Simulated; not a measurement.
TiNCl:

```
CELL_PARAMETERS angstrom
3.25800 0.00000 0.00000
0.00000 3.93700 0.00000
0.00000 0.00000 7.80300
ATOMIC_POSITIONS crystal
Ti 0.50000 0.00000 0.90000
Ti 0.00000 0.50000 0.10000
Cl 0.00000 0.00000 0.67000
Cl 0.50000 0.50000 0.33000
N 0.00000 0.00000 0.05000
N 0.50000 0.50000 0.95000
```

Base run:

- Program: an electronic-structure code
- Functional: PBE0
- Potentials or basis: built-in PAW
- Cutoff: 420 eV
- Density cutoff: 1680 eV
- k mesh: 6 × 6 × 4
- Occupations: fermi-dirac, width 0.05 eV
- Spin: no spin polarisation

Its results: band gap on the k mesh 2.29 eV, direct; largest force 0.736 eV/Å.

After a change of settings the same cell gave: band gap on the k mesh 1.62 eV, direct; largest force 0.734 eV/Å. Which change was it?
A. k mesh from 6 × 6 × 4 to 6 × 4 × 2; occupations from fermi-dirac, width 0.05 eV to fixed; potential files from those of the base run to others of the same set
B. functional from PBE0 to HSE06
C. functional from PBE0 to PBEsol; k mesh from 6 × 6 × 4 to 8 × 7 × 4
D. functional from PBE0 to r2SCAN; cutoff from 420 eV to 500 eV; density cutoff from 1680 eV to 2000 eV; k mesh from 6 × 6 × 4 to 8 × 7 × 4

B.

Caveats: the PAW data sets come from PBE, with cores solved anew for the run's functional, which leaves a small shift of forces and pressure.

Not every run made on this cell is shown here.

Run times: 6 timed runs behind this (inputs of 6 atoms) needed 35 s to 2.7 min of wall time each (median 69 s), on 2 threads of AMD EPYC 7R13 (Zen 3) or Intel Xeon at 2.5 GHz (Skylake/Cascade Lake), plus one NVIDIA H100 GPU for 3 of the runs. The hosts were shared, and the program was a development build.
